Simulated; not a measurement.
Be2B, space group Fm-3m, a comparison of functionals at one structure

Run with an electronic-structure code through its Python package.

The script, `xc.py`:
```python
import warnings

import dft as az
import pandas as pd

warnings.simplefilter("ignore", az.DeckWarning)

lattice = az.Lattice.of(
    (0.0, 2.335, 2.335),
    (2.335, 0.0, 2.335),
    (2.335, 2.335, 0.0),
)
sites = [
    ("Be", (0.25, 0.25, 0.25)),
    ("Be", (0.75, 0.75, 0.75)),
    ("B", (0.0, 0.0, 0.0)),
]
be2b = az.Crystal(lattice=lattice)
for symbol, position in sites:
    be2b = be2b.atom(symbol, position)

job = (
    be2b.calculation()
    .basis(470)
    .kpoints(spacing=0.22)
    .occupations("cold", width=0.05)
)

rows = []
for value in ["blyp", "pbesol", "lda"]:
    data = job.functional(value).run(threads=1, backend="cpu").report
    rows.append((value, data["free_energy_ev"] / len(data["lattice"]["sites"]), data["n_iterations"], data["n_kpoints"]))

table = pd.DataFrame(rows, columns=["functional", "F/atom (eV)", "iterations", "k-points"])
print(table.round(5).to_string(index=False))
```

```console
$ python xc.py
functional  F/atom (eV)  iterations  k-points
      blyp   -114.05113           6        56
    pbesol   -111.04968           4        56
       lda   -108.66029           5        56
```

Reading the output:
- BLYP can be off by several per cent in the lattices of metals, and by several GPa in the pressure at a fixed cell.
- The mesh is modest for a metal, so energies can be off by several to tens of meV an atom and pressures by half a GPa or more; differences at equal mesh fare better.
- The structure is a deposited one; some such entries were measured under pressure or heat, so a shift against it needn't be the functional's error alone.
- Total energies of different functionals can't be compared; pressures, moments and gaps at this one structure can.
- Finished in 3 s on 1 thread of Arm Neoverse V1 (shared host), peak memory 0.38 GiB.
